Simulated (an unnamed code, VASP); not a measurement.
# Cross-check of SnSe between VASP and the unnamed code

Wanted: the spread between two codes on one cell, functional and k mesh. The cell is taken from a series of runs on this material, whose earlier steps may have relaxed, scaled, displaced or heated it; both programs get it as it stands.

Calculated with the unnamed code; plane waves, with VASP 6.6.1 beside it; PBE with D3(BJ).

## 1. The structure

It takes space group Pnma (No. 62, orthorhombic). Conventional cell: a = 11.370 Å, b = 4.186 Å, c = 4.439 Å, α = 90.00°, β = 90.00°, γ = 90.00°. Nearest to Sn lie 5 Se at 2.72 to 3.34 Å. Nearest to Se lie 5 Sn at 2.72 to 3.34 Å. Farther neighbours and most contacts between anions are not listed.

## 2. VASP: relaxation of cell and atoms, PBE with D3(BJ)

The relaxed volume is the usual yardstick between codes: in a stiff, nearly cubic crystal its relative difference is about their pressure difference at one cell divided by the bulk modulus.

Lines of VASP's logs that name or quote its potential files are left out.

INCAR

```
SYSTEM = SnSe
PREC = Accurate
ENCUT = 500
EDIFF = 1E-07
NELM = 120
ISMEAR = 0
SIGMA = 0.02
LREAL = .FALSE.
ALGO = Normal
GGA = PE
IVDW = 12
NBANDS = 49
LORBIT = 11
LWAVE = .FALSE.
LCHARG = .FALSE.
ISIF = 3
IBRION = 2
NSW = 80
EDIFFG = -0.005
LASPH = .TRUE.
GGA_COMPAT = .FALSE.
NELMIN = 4
EFERMI = MIDGAP
KPAR = 2
```

POSCAR

```
SnSe
1.0
   11.3700000000      0.0000000000      0.0000000000
    0.0000000000      4.1860000000      0.0000000000
    0.0000000000      0.0000000000      4.4390000000
Sn Se
4 4
Direct
    0.1187000000      0.2500000000      0.0987999549
    0.3813000000      0.7500000000      0.5987999549
    0.6187000000      0.2500000000      0.4012000451
    0.8813000000      0.7500000000      0.9012000451
    0.8555000000      0.2500000000      0.4827999549
    0.6445000000      0.7500000000      0.9827999549
    0.3555000000      0.2500000000      0.0172000451
    0.1445000000      0.7500000000      0.5172000451
```

KPOINTS

```
Automatic mesh
0
Gamma
2 6 6
0 0 0
```

Potentials, in the order of the species: Sn_d and Se (PBE family, release 64).

On the command line:

```
> mpirun -np 2 vasp_std
```

Numbers of over 12 decimals in the logs are rounded to 6 here.

Log:

```text
[banner, memory and clock lines left out]
running    2 mpi-ranks, on    1 nodes
 distrk:  each k-point on    1 cores,    2 groups
 distr:  one band on    1 cores,    1 groups

 POSCAR found type information on POSCAR SnSe
 POSCAR found :  2 types and       8 ions
 LDA part: xc-table for (Slater+PW92), standard interpolation
 POSCAR, INCAR and KPOINTS ok, starting setup
 FFT: planning ... GRIDC
 FFT: planning ... GRID_SOFT
 FFT: planning ... GRID
 WAVECAR not read
 entering main loop
       N       E                     dE             d eps       ncg     rms          rms(c)
DAV:   1     0.865719030439E+03    0.86572E+03   -0.36068E+04  3339   0.205E+03
DAV:   2     0.115236064830E+03   -0.75048E+03   -0.72857E+03  3144   0.594E+02
DAV:   3    -0.240240787546E+02   -0.13926E+03   -0.13282E+03  3777   0.202E+02
DAV:   4    -0.331547119496E+02   -0.91306E+01   -0.89846E+01  3674   0.526E+01
DAV:   5    -0.334598060134E+02   -0.30509E+00   -0.30443E+00  3720   0.103E+01    0.655E+00
DAV:   6    -0.327465655317E+02    0.71324E+00   -0.13002E+00  4317   0.573E+00    0.410E+00
DAV:   7    -0.327381074768E+02    0.84581E-02   -0.58971E-01  4053   0.276E+00    0.151E+00
DAV:   8    -0.327345883110E+02    0.35192E-02   -0.63804E-02  4121   0.162E+00    0.342E-01
DAV:   9    -0.327348669033E+02   -0.27859E-03   -0.83441E-03  3887   0.601E-01    0.107E-01
DAV:  10    -0.327349571725E+02   -0.90269E-04   -0.84906E-04  4003   0.150E-01    0.589E-02
DAV:  11    -0.327350214694E+02   -0.64297E-04   -0.27644E-04  4048   0.948E-02    0.213E-02
DAV:  12    -0.327350062458E+02    0.15224E-04   -0.42200E-05  4022   0.360E-02    0.780E-03
DAV:  13    -0.327350067391E+02   -0.49330E-06   -0.72607E-06  3633   0.973E-03    0.204E-03
DAV:  14    -0.327350068250E+02   -0.85940E-07   -0.32245E-07  2906   0.350E-03
   1 F= -.35664994E+02 E0= -.35664994E+02  d E =-.356650E+02
[... from here on, the cycles between the ionic steps are left out ...]
   2 F= -.35687579E+02 E0= -.35687579E+02  d E =-.225851E-01
   3 F= -.35688189E+02 E0= -.35688189E+02  d E =-.231947E-01
  10 F= -.35693712E+02 E0= -.35693712E+02  d E =-.119956E-03
  11 F= -.35693714E+02 E0= -.35693714E+02  d E =-.121507E-03
  12 F= -.35693853E+02 E0= -.35693853E+02  d E =-.139454E-03
  13 F= -.35693895E+02 E0= -.35693895E+02  d E =-.180595E-03
  14 F= -.35693871E+02 E0= -.35693871E+02  d E =0.239701E-04
  15 F= -.35693922E+02 E0= -.35693922E+02  d E =-.272862E-04
  16 F= -.35693922E+02 E0= -.35693922E+02  d E =-.272396E-04
  17 F= -.35693951E+02 E0= -.35693951E+02  d E =-.287174E-04
  18 F= -.35693982E+02 E0= -.35693982E+02  d E =-.605132E-04
 curvature:  -7.60 expect dE=-0.161E-03 dE for cont linesearch -0.971E-11
 trial: gam= 1.31930 g(F)=  0.500E-05 g(S)=  0.162E-04 ort =-0.591E-08 (trialstep = 0.137E+01)
 search vector abs. value=  0.688E-04
 bond charge predicted
       N       E                     dE             d eps       ncg     rms          rms(c)
DAV:   1    -0.327578175601E+02    0.21583E-04   -0.15088E-02  3375   0.533E-01    0.511E-02
DAV:   2    -0.327578486145E+02   -0.31054E-04   -0.77149E-04  4255   0.210E-01    0.258E-02
DAV:   3    -0.327578320121E+02    0.16602E-04   -0.24261E-05  4308   0.353E-02    0.164E-02
DAV:   4    -0.327578239583E+02    0.80538E-05   -0.13712E-05  4060   0.314E-02    0.216E-03
DAV:   5    -0.327578244754E+02   -0.51714E-06   -0.58539E-06  3429   0.171E-02    0.169E-03
DAV:   6    -0.327578245077E+02   -0.32267E-07   -0.12990E-07  2015   0.267E-03
  19 F= -.35693997E+02 E0= -.35693997E+02  d E =-.144874E-04
 trial-energy change:   -0.000014  1 .order   -0.000014   -0.000029    0.000000
 step:   1.3488(harm=  1.3488)  dis= 0.00076  next Energy=   -35.693997 (dE=-0.143E-04)
 reached required accuracy - stopping structural energy minimisation
```

Parts of OUTCAR (step 2):

```text
ion  position               nearest neighbor table
   1  0.119  0.250  0.099-   7 2.72   8 2.81   8 2.81   4 3.53   4 3.53
   2  0.381  0.750  0.599-   8 2.72   7 2.81   7 2.81   3 3.53   3 3.53
   3  0.619  0.250  0.401-   5 2.72   6 2.81   6 2.81   2 3.53   2 3.53
   4  0.881  0.750  0.901-   6 2.72   5 2.81   5 2.81   1 3.53   1 3.53
   5  0.855  0.250  0.483-   3 2.72   4 2.81   4 2.81
   6  0.645  0.750  0.983-   4 2.72   3 2.81   3 2.81
   7  0.355  0.250  0.017-   1 2.72   2 2.81   2 2.81
   8  0.145  0.750  0.517-   2 2.72   1 2.81   1 2.81

  LATTYP: Found a simple orthorhombic cell.
 ALAT       =     4.1860000000
 B/A-ratio  =     1.0604395604
 C/A-ratio  =     2.7161968466

 Subroutine GETGRP returns: Found  8 space group operations
 (whereof  2 operations were pure point group operations)

The static configuration has the point symmetry S_2 .
 The point group associated with its full space group is D_2h.

 Found     32 irreducible k-points:

   k-points           NKPTS =     32   k-points in BZ     NKDIM =     32   number of bands    NBANDS=     49

   dimension x,y,z NGX =    84 NGY =   32 NGZ =   32
   dimension x,y,z NGXF=   168 NGYF=   64 NGZF=   64

   ENCUT  =  500.0 eV  36.75 Ry    6.06 a.u.  20.73  7.63  8.09*2*pi/ulx,y,z

   NELECT =      80.0000    total number of electrons

 k-points in reciprocal lattice and weights: Automatic mesh
   0.00000000  0.00000000  0.00000000       0.014
   0.50000000  0.00000000  0.00000000       0.014
   0.00000000  0.16666667  0.00000000       0.028
   0.50000000  0.16666667  0.00000000       0.028
   0.00000000  0.33333333  0.00000000       0.028
   0.50000000  0.33333333  0.00000000       0.028
   0.00000000  0.50000000  0.00000000       0.014
   0.50000000  0.50000000  0.00000000       0.014
   0.00000000  0.00000000  0.16666667       0.028
[...]
0.00000000  0.50000000  0.50000000       0.014
   0.50000000  0.50000000  0.50000000       0.014

 Edisp (eV)   -2.93614

 average (electrostatic) potential at core
       1-101.3758       2-101.3758       3-101.3758       4-101.3758       5 -52.5119
       6 -52.5119       7 -52.5119       8 -52.5119

 E-fermi :   5.8545

 k-point     1 :       0.0000    0.0000    0.0000
  band No.  band energies     occupation
    ...
     36       3.7379      2.00000
     37       3.9659      2.00000
     38       4.2612      2.00000
     39       4.9084      2.00000
     40       5.0387      2.00000
     41       6.1412      0.00000
     42       8.5967      0.00000
     43       8.7454      0.00000
     44       8.7519      0.00000
     45       8.9797      0.00000
    ...

 k-point     2 :       0.5000    0.0000    0.0000
  band No.  band energies     occupation
    ...
     36       3.4515      2.00000
     37       3.6794      2.00000
     38       3.6794      2.00000
     39       5.0282      2.00000
     40       5.0282      2.00000
     41       8.1417      0.00000
     42       8.1417      0.00000
     43       8.3845      0.00000
     44       8.3845      0.00000
     45       9.4193      0.00000
    ...

 k-point     3 :       0.0000    0.1667    0.0000
  band No.  band energies     occupation
    ...
     36       3.8400      2.00000
     37       4.0430      2.00000
     38       4.7690      2.00000
     39       4.8868      2.00000
     40       4.9228      2.00000
     41       6.3630      0.00000
     42       7.5308      0.00000
     43       8.4863      0.00000
     44       8.7403      0.00000
     45       8.7559      0.00000
    ...

 Edisp (eV)   -2.93617

  Total      -0.00747    -0.00243     0.00294     0.00000    -0.00000     0.00000
  in kB      -0.05674    -0.01847     0.02237     0.00000    -0.00000     0.00000
  external pressure =       -0.02 kB  Pullay stress =        0.00 kB

  energy-cutoff  :      500.00
  volume of cell :      210.80
      direct lattice vectors                 reciprocal lattice vectors
    11.539176384  0.000000000  0.000000000     0.086661298  0.000000000  0.000000000
     0.000000000  4.175048602 -0.000000000     0.000000000  0.239518170 -0.000000000
     0.000000000  0.000000000  4.375600766     0.000000000  0.000000000  0.228540046

 POSITION                                       TOTAL-FORCE (eV/Angst)
 -----------------------------------------------------------------------------------
      1.36828      1.04376      0.40920         0.000147     -0.000000     -0.002994
      4.40131      3.13129      2.59700        -0.000147     -0.000000     -0.002994
      7.13787      1.04376      1.77860         0.000147      0.000000      0.002994
     10.17090      3.13129      3.96640        -0.000147      0.000000      0.002994
      9.88722      1.04376      2.08996        -0.002773      0.000000      0.001675
      7.42155      3.13129      4.27776         0.002773      0.000000      0.001675
      4.11763      1.04376      0.09784        -0.002773     -0.000000     -0.001675
      1.65196      3.13129      2.28564         0.002773     -0.000000     -0.001675
 -----------------------------------------------------------------------------------
    total drift:                                0.000000     -0.000000     -0.000000

  FREE ENERGIE OF THE ION-ELECTRON SYSTEM (eV)
  ---------------------------------------------------
  free  energy   TOTEN  =       -35.6939967931 eV

  energy  without entropy=      -35.6939967931  energy(sigma->0) =      -35.69399679

 reached required accuracy - stopping structural energy minimisation

 total charge
# of ion       s       p       d       tot
------------------------------------------
    1        1.350   0.741   9.996  12.087
    2        1.350   0.741   9.996  12.087
    3        1.350   0.741   9.996  12.087
    4        1.350   0.741   9.996  12.087
    5        1.473   2.325   0.025   3.823
    6        1.473   2.325   0.025   3.823
    7        1.473   2.325   0.025   3.823
    8        1.473   2.325   0.025   3.823
--------------------------------------------------
tot         11.291  12.263  40.084  63.639

[... 3 further parts left out ...]
```

CONTCAR:

```
SnSe
   1.00000000000000
    11.5391763838956276    0.0000000000000000    0.0000000000000000
     0.0000000000000000    4.1750486023360338   -0.0000000000000002
     0.0000000000000000    0.0000000000000001    4.3756007664374268
  Sn              Se
     4     4
Direct
     0.1185768462413927    0.2500000000000000    0.0935187100378443
     0.3814231537586073    0.7500000000000000    0.5935187100378442
     0.6185768462413926    0.2500000000000000    0.4064812899621557
     0.8814231537586074    0.7500000000000000    0.9064812899621558
     0.8568392610912222    0.2500000000000000    0.4776388069144810
     0.6431607389087778    0.7500000000000000    0.9776388069144809
     0.3568392610912222    0.2500000000000000    0.0223611930855190
     0.1431607389087778    0.7500000000000000    0.5223611930855191
```

The run keeps the 8 symmetry operations of its start, so it cannot find a distortion of lower symmetry.

[end of part 1 of 2]

[Lines on the potential files, build, host, timing and source positions are cut from VASP's logs without a mark.]

[Logs are printed without paths, hosts, clocks, repeated set-up lines and the standing remarks that a program may print on its own settings, such as how far it seeks lower states.]

[Hosts, paths, dates, database ids (printed as entryN), source tags and the programs' standing remarks are cut or masked in the printed files.]

[VASP runs that did not converge can be left out without a line of their own.]
